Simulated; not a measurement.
The system is Zn2SeS.

```
Se Zn S
1.0
     1.95375    1.12800    6.38365
    -1.95375    1.12800    6.38365
     0.00000   -2.25600    6.38365
Se Zn S
1 2 1
Cartesian
  0.0000 0.0000 11.9603
  0.0000 0.0000 9.5061
  0.0000 0.0000 0.0717
  0.0000 0.0000 2.4006
```

The cell comes from a database or a generator and needn't be the stable form of this composition.

```yaml
Program: an electronic-structure code
Task: relaxation of cell and atoms
Functional: PBEsol
Dispersion: D3(BJ)-ATM
Potentials_or_basis: built-in PAW
Cutoff: "420 eV (not typed: the program's choice for these potentials)"
k_mesh: 8 × 8 × 8
Occupations: fermi-dirac, width 0.05 eV
Spin: no spin polarisation
```

At the start: volume 21.10 Å³/atom.

**Question.** How do energy, volume and symmetry change on relaxing?

**Answer.** It ends after 5 steps and the volume is 20.23 Å³/atom (-4.1 %); space group R3m (No. 160, to 0.05 Å).

Step by step:
```csv
step,energy change (eV),largest force (eV/Å),volume (Å³)
1,0.0000,0.0184,84.41
2,-0.0301,0.0487,82.02
3,-0.0341,0.0085,80.86
4,-0.0341,0.0024,80.94
5,-0.0329,0.0022,80.94
```

Final structure:
```yaml
crystal:
  lattice:
    - [1.92597, 1.11196, 6.29873]
    - [-1.92597, 1.11196, 6.29873]
    - [0.00000, -2.22392, 6.29873]
  atoms:
    - { symbol: Se, position: [0.62423, 0.62423, 0.62423] }
    - { symbol: Zn, position: [0.49617, 0.49617, 0.49617] }
    - { symbol: Zn, position: [0.00401, 0.00401, 0.00401] }
    - { symbol: S, position: [0.12559, 0.12559, 0.12559] }
```

Caveat: the plane-wave basis is chosen anew once the cell has moved, so the energies of steps on either side of that aren't comparable; the PAW data sets come from PBE, with cores solved anew for the run's functional, which leaves a small shift of forces and pressure.

The run behind this (4 atoms in its input) needed 19 s of wall time on 2 threads of Intel Xeon 6975P-C (Granite Rapids), with a peak memory of 0.5 GiB. Launch command: `dft run input.yaml --threads 2 --pin off --max-ram 5632MiB --backend cpu --events-out ev --progress --plain --runs-dir out`. The host was shared, so the time is rough. The program was a development build.
